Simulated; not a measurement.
# All-electron card of KZnAs

```
K Zn As
1.0
     4.23000    0.00000    0.00000
    -2.11500    3.66329    0.00000
     0.00000    0.00000   10.23400
K Zn As
2 2 2
Direct
  0.00000 0.00000 0.00000
  0.00000 0.00000 0.50000
  0.33333 0.66667 0.75000
  0.66667 0.33333 0.25000
  0.33333 0.66667 0.25000
  0.66667 0.33333 0.75000
```

Atom numbers follow the list: K1, K2, Zn3, Zn4, As5, As6.

The cell is COD entry 7221178, as deposited and not checked against the literature; nothing was relaxed.

Methods: DFT, PBE, all-electron LAPW, scalar-relativistic; DFT, PBE, PAW with the program's default frozen-core files, scalar-relativistic; DFT, PBE, all-electron PAW with datasets made for the crystal, scalar-relativistic.

For LAPW: a Γ-centred 8×8×3 k mesh, Fermi–Dirac smearing of 0.05 eV, basis error target 0.5 meV/atom, no spin polarisation. PAW takes a cutoff of 420 eV at this cell. The crystal-made all-electron datasets (AE datasets) take a cutoff of 320 eV at this cell. The runs share mesh, smearing and spin set-up. Values come from LAPW unless marked.

```yaml
Pressure_at_this_cell: 1.05 GPa
Band_gap: 0.37 eV, direct at Γ (so small a gap may close at points that the mesh and path miss)
Stress_xx_yy_zz_compression_positive: 1.15, 1.15, 0.85 GPa
Löwdin_charges_with_0.56_e_of_the_cell_spilling_out_of_the_atomic_basis_so_their_sizes_and_signs_hang_on_that_basis: K1 0.63, Zn3 1.11, As5 -1.46 e
Bader_charges_from_the_PAW_run: K1 +0.75, Zn3 +0.29, As5 -1.04 e
Field_gradients_Vzz_crystal-made_datasets: K1 -1.26 (η = 0.00), Zn3 11.89 (η = 0.00), As5 -6.20 (η = 0.00) in 10²¹ V/m²
Volume_per_atom: 26.43 Å³
```

Run times: 3 timed runs behind this (inputs of 6 atoms) needed 24 to 59 s of wall time each, on 2 threads (processor not recorded). The program was a development build.
